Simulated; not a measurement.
A run of the program is set up as follows.

File input.yaml:

```yaml
crystal:
  lattice:
    - [2.98806613, 0.0, 0.0]
    - [0.0, 2.98806613, 0.0]
    - [0.0, 0.0, 2.98806613]
  atoms:
    - { symbol: Ni, position: [0.0, 0.0, 0.0], spin: 1.0 }
    - { symbol: Ti, position: [0.5, 0.5, 0.5], spin: 1.0 }
hamiltonian:
  xc: pbe
  pseudopotentials: { kind: paw }
magnetization:
  spin_polarized: true
kpoints:
  mp_grid: { grid: [9, 9, 9] }
scf:
  occupations: { method: fermi_dirac, width: 0.05 }
output:
  forces: true
  stress: true
  eigenvalues: true
relax:
  f_tol: 0.01
  max_steps: 40
  cell: { stress_tol: 0.05 }
```

Potentials or basis: built-in PAW.

Launch:

```console
$ dft run input.yaml --threads 2 --pin off --max-ram 5632MiB --backend cpu --events-out ev --progress --plain --runs-dir out
```

(1) What does it give for the space group after relaxing (to 0.05 Å)?

(2) Predict the absolute moment.

(3) Estimate the relaxed volume.

## Answers

(1) Pm-3m (No. 221).

(2) 0.00 μB per cell.

(3) 13.65 Å³/atom.

Caveat: the starting moments weren't kept.

Run time: the PBE cell relaxation behind this (2 atoms in its input) needed 8.9 s of wall time on 2 threads of Arm Neoverse V1, with a peak memory of 0.33 GiB. The host was shared with other jobs. The program was a development build.
